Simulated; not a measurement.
## Na2S: the effect of functional

The system is Na2S.

```
S Na
1.0
     0.00000    3.27350    3.27350
     3.27350    0.00000    3.27350
     3.27350    3.27350    0.00000
S Na
1 2
Direct
  0.00000 0.00000 0.00000
  0.75000 0.75000 0.75000
  0.25000 0.25000 0.25000
```

Alike in all runs:

```yaml
Program: an electronic-structure code
Task: band structure
Potentials_or_basis: all-electron LAPW, scalar-relativistic
Basis_error_allowed: 0.002 eV/atom
k_mesh: 7 × 7 × 7
Occupations: fermi-dirac, width 0.05 eV
Spin: no spin polarisation
```

One run gave: gap on the mesh 2.24 eV; pressure -2.1 GPa. Which functional did it use?
A. PBE
B. r2SCAN
C. PBEsol
D. LDA

D.

| functional | cutoff | gap on the mesh (eV) | pressure (GPa) |
| --- | --- | --- | --- |
| PBE | 144 eV (chosen from the basis error) | 2.48 | 0.3 |
| LDA | 144 eV (chosen from the basis error) | 2.24 | -2.1 |
| PBEsol | 143 eV (chosen from the basis error) | 2.36 | -0.6 |
| r2SCAN | 144 eV (chosen from the basis error) | 3.03 | -0.5 |

Wall times with 3 atoms in the input: PBEsol band structure, 3.2 s; LDA band structure, 3.2 s; PBE band structure, 3.7 s; r2SCAN band structure, 4.3 s. They ran on 2 threads of Arm Neoverse V1 or Arm Neoverse V2. Each time covers all that its run computed. The hosts were shared with other jobs. The program was a development build.
